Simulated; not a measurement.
**AgPd: how the energy converges with the cutoff**

AgPd, P-6m2, a = 2.814 Å, c = 4.679 Å. The structure is a Materials Project entry; whether it is the stable form wasn't checked. The program: PBE, PAW, cutoff varied, Γ-centred 18×18×10 mesh on 2 atoms, Gaussian smearing 0.10 eV; no spin polarisation. Single points at one geometry, the cutoff alone changed; ΔE is the energy at zero smearing over the run at 600 eV (runs within 0.3 meV/atom of it are left out). The runs up to 350 eV lie under the cutoff recommended for these PAW datasets.

```tsv
cutoff (eV)	ΔE (meV/atom)
200	11264.27
250	?
300	146.52
350	9.20
420	2.17
```

Question: Assume ΔE falls exponentially with the cutoff, fit y = ln ΔE against x, the cutoff in eV, to the other rows, and predict the missing value.

Answer: y = 9.329, 4.987, 2.219, 0.775. Means x = 317.5, y = 4.3275; Σ(Δx)² = 25675, ΣΔxΔy = -1032; the slope is their ratio. y = 17.09 − 0.04019 x, a factor of ten per 57 eV. At 250 eV this gives ΔE = 1144.24 meV/atom. The run gave 1535.13, a ratio of 0.75. Between neighbouring rows the decay runs from a factor of ten per 42 eV to one per 112 eV, so one exponential is only a rough guide. The fast fall gives way to a slow tail, so a fit to low cutoffs promises convergence too early.

Run times: 7 of the runs behind this (PBE single point; inputs of 2 atoms) took 1.8 to 4 s of wall time each (median 2.1 s), on 2 threads (processor not recorded). The program was a development build.
